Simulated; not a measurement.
A run of the program:

The input input.yaml:

```yaml
crystal:
  lattice:
    - [3.62456679, 0.0, 0.0]
    - [0.0, 3.62456679, 0.0]
    - [0.0, 0.0, 3.62456679]
  atoms:
    - { symbol: Pt, position: [0.0, 0.0, 0.0] }
    - { symbol: Ni, position: [0.5, 0.5, 0.0], spin: 1.0 }
    - { symbol: Ni, position: [0.0, 0.5, 0.5], spin: 1.0 }
    - { symbol: Ni, position: [0.5, 0.0, 0.5], spin: 1.0 }
kpoints:
  mp_grid: { grid: [7, 7, 7] }
scf:
  occupations: { method: fermi_dirac, width: 0.05 }
hamiltonian:
  xc: pbesol
  pseudopotentials: { kind: all_electron, lapw: { basis_error: 0.002 } }
magnetization:
  spin_polarized: true
output:
  forces: true
  stress: true
  eigenvalues: true
```

Potentials or basis: all-electron LAPW, scalar-relativistic.

The run is started by

```sh
$ dft run input.yaml --threads 4 --pin off --max-ram 12288MiB --backend cpu --events-out ev --progress --plain --runs-dir out
```

Hardware: 4 threads of Arm Neoverse V1, with other jobs on the host.

Question: Estimate the wall time of this run.

Answer: It took 16 s on 4 threads of Arm Neoverse V1, with other jobs on the host, peak memory 0.65 GiB. Counts: scf iterations 14, plane waves 485, k points 20, bands 60.
